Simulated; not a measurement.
TlF:

```
CELL_PARAMETERS angstrom
0.00000 2.74750 3.04000
2.59000 0.00000 3.04000
2.59000 2.74750 0.00000
ATOMIC_POSITIONS crystal
Tl 0.00000 0.00000 0.00000
F 0.50000 0.50000 0.50000
```

| Quantity | Value |
| --- | --- |
| Program | unnamed code |
| Task | relaxation of cell and atoms |
| Functional | BLYP |
| Dispersion | D4 |
| Potentials or basis | all-electron LAPW, scalar-relativistic |
| Basis error allowed | 0.001 eV/atom |
| k mesh | 8 × 8 × 8 |
| Occupations | fermi-dirac, width 0.05 eV |
| Spin | no spin polarisation |

At the start: volume 21.63 Å³/atom.

**Question.** Where does the relaxation end?

**Answer.** Over 10 steps the energy falls by 250.9 meV/atom and the volume is 23.58 Å³/atom (+9.0 %); space group Fm-3m (No. 225, to 0.05 Å).

The path:
```tsv
step	energy change (eV)	largest force (eV/Å)	volume (Å³)
1	0.0000	0.0000	43.27
2	-0.4311	0.0000	47.65
3	-0.4347	0.0000	50.95
4	-0.4602	0.0000	49.77
5	-0.4746	0.0000	49.14
6	-0.4995	0.0000	47.58
7	-0.4996	0.0000	46.83
8	-0.5015	0.0000	47.17
9	-0.5015	0.0000	47.16
10	-0.5018	0.0000	47.16
```

Final structure:
```cif
data_structure
_symmetry_space_group_name_H-M 'P 1'
_symmetry_Int_Tables_number 1
_cell_length_a 4.0569
_cell_length_b 4.0552
_cell_length_c 4.0543
_cell_angle_alpha 60.035
_cell_angle_beta 59.993
_cell_angle_gamma 59.972
_cell_volume 47.16
loop_
_atom_site_label
_atom_site_type_symbol
_atom_site_fract_x
_atom_site_fract_y
_atom_site_fract_z
_atom_site_occupancy
Tl1 Tl 0.00000 0.00000 0.00000 1
F1 F 0.50000 0.50000 0.50000 1
```

A run of the BLYP+D4 cell relaxation behind this (2 atoms in its input) needed 2.9 min of wall time on one thread of Arm Neoverse V2, with a peak memory of 0.49 GiB. Command: `dft run input.yaml --threads 1 --pin off --max-ram 3072MiB --backend cpu --events-out ev --progress --plain --runs-dir out`. The host was shared with other jobs. The program was a development build.
